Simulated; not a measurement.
## Property card for BaCu₂Se₂

Theory: DFT PBE, scalar-relativistic, plane waves, PAW.

Settings: cutoff 420 eV, Γ-centred mesh 12×12×12 on the computed 5-atom cell, Gaussian smearing of 0.02 eV; no spin polarisation.

The structure is relaxed at this level of theory with its symmetry kept. Whether it is the stable form of this composition wasn't checked.

The structure is tetragonal, space group I4/mmm (No. 139). The conventional cell has a = 4.069 Å, b = 4.069 Å, c = 13.189 Å, α = 90.00°, β = 90.00°, γ = 90.00°. Ba (site symmetry 4/mmm) is surrounded by 8 Se at 3.40 Å and 8 Cu at 3.87 Å. Cu (site symmetry -4m2) has 4 Se at 2.52 Å and 4 Cu at 2.88 Å as nearest neighbours. Se (site symmetry 4mm) has 4 Cu at 2.52 Å as nearest neighbours.

| Quantity | Value |
| --- | --- |
| Volume per atom | 21.84 Å³ |
| Formation energy from the elements' standard states (uncorrected) | -0.865 eV/atom |
| Kohn–Sham band gap | 0.47 eV, direct at Γ |
| Löwdin character of the top 1 eV of the valence band | Cu 3d 53 %, Se 4p 40 %, unprojected 5 % |
| Electron masses at the edge by Cartesian direction of the standard setting (m_e; degenerate bands sorted by energy; no spin-orbit coupling) | x: 0.16; y: 0.16; z: 2.9 |
| Hole masses at the edge by Cartesian direction of the standard setting (m_e; degenerate bands sorted by energy; no spin-orbit coupling) | x: 4.6; y: 4.6; z: 0.11 |
| Bader charges (e) | Ba (1 in the cell) 1.35, Cu (2 in the cell) 0.30, Se (2 in the cell) -0.98 |

Spin-orbit coupling is left out, which matters for the bands of heavy elements.

A ferromagnetic start lost its moments in a first run, so spin was left out; other magnetic orders weren't tried.

Cost: 3 runs of about 4.9 core-minutes in all, on Arm Neoverse V2 (shared hosts).